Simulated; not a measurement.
Crystal: FePt (Tetraferroplatinum).

```
Pt Fe
1.0
     2.72350    0.00000    0.00000
     0.00000    2.72350    0.00000
     0.00000    0.00000    3.72000
Pt Fe
1 1
Direct
  0.50000 0.50000 0.50000
  0.00000 0.00000 0.00000
```

Base run:

* Program: an electronic-structure code
* Functional: PBE
* Potentials or basis: built-in PAW
* Cutoff: 420 eV (not typed: the program's choice for these potentials)
* k mesh: 8 × 8 × 6
* Occupations: fermi-dirac, width 0.05 eV
* Spin: collinear spin, ferromagnetic start
* Starting moments: [0.0, 6.0] μB
* Fixed moment: 6 μB

Its results: pressure 42.0 GPa; site moments Pt +1.43; Fe +4.04 μB.

Problem. After a change of settings the same cell gave: pressure 16.2 GPa; site moments Pt +0.83; Fe +3.52 μB. Which change was it?
A. fixed moment from 6 μB to 3 μB; moments at the start from [0.0, 6.0] to [0.0, 3.0]
B. fixed moment from 6 μB to 4.5 μB; moments at the start from [0.0, 6.0] to [0.0, 4.5]
C. fixed moment from 6 μB to 3.8 μB; moments at the start from [0.0, 6.0] to [0.0, 3.8]
D. fixed moment from 6 μB to 0.8 μB; moments at the start from [0.0, 6.0] to [0.0, 0.8]

Solution. B.

Caveats: the total moment is fixed, so each spin has its own Fermi level; the thresholds are loose for stress; the pressure on the cell as given is tens of GPa (some runs).

Run times: 7 timed runs behind this (PBE single point; inputs of 2 atoms) took 2.2 to 3.5 s of wall time each (median 2.8 s), on 2 threads of Arm Neoverse V2. Launch command: `dft run input.yaml --threads 2 --pin off --max-ram 5632MiB --backend cpu --events-out ev --progress --plain --runs-dir out`. The hosts were shared, so the times are rough. The program was a development build.
